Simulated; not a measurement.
Consider a crystal of InGaAs2 in space group P4/mmm (No. 123), with In on 1d; Ga on 1a; As on 2f.

Level of theory: DFT PBE, scalar-relativistic, plane waves, PAW. Cutoff 420 eV, Γ-centred mesh, Gaussian smearing, no spin polarisation.

Formation energies are uncorrected and refer to the elements' standard structures at the same level.

Question: Which cell and coordinates does it relax to?

Answer:

Space group P4/mmm (No. 123). a = 5.382 Å, b = 5.382 Å, c = 2.990 Å, α = 90.00°, β = 90.00°, γ = 90.00°
| atom | site | symmetry | x | y | z |
| --- | --- | --- | --- | --- | --- |
| In | 1d | 4/mmm | 0.5000 | 0.5000 | 0.5000 |
| Ga | 1a | 4/mmm | 0.0000 | 0.0000 | 0.0000 |
| As | 2f | mmm. | 0.0000 | 0.5000 | 0.0000 |

In is surrounded by 2 In at 2.99 Å and 8 As at 3.08 Å; Ga is surrounded by 4 As at 2.69 Å and 2 Ga at 2.99 Å; As is surrounded by 2 Ga at 2.69 Å, 2 As at 2.99 Å and 4 In at 3.08 Å. Another local minimum with the same sites may exist.

Question: Where does its energy lie, and is it a metal?

Answer: The formation energy is +0.13 eV/atom and the gap on the 10×10×14 mesh of the 4-atom cell is 0 eV (a metal). The separate elements lie lower, so it is unstable against them.

The last run used Gaussian smearing of 0.10 eV. The reference form of As is held partly by dispersion forces, which this level lacks. Symmetry constrained the relaxation, so the result can be a saddle point. Another cell of InGaAs2 relaxed alike, in P-4m2 (a Materials Project cell), lies 0.41 eV/atom lower, so this cell isn't the stable form at this level.

Wall times with 4 atoms in the input, where recorded: PBE single point, 4.5 s; PBE cell relaxation (4 runs), 28 s to 4.5 min each. They ran on one thread of Intel Xeon Platinum 8259CL (Skylake/Cascade Lake). Launch command: `dft run input.yaml --threads 1 --pin off --max-ram 2560MiB --backend cpu --events-out ev --progress --plain --runs-dir out`. This isn't a like-for-like benchmark. The hosts were shared, so the times are rough. The program was a development build.
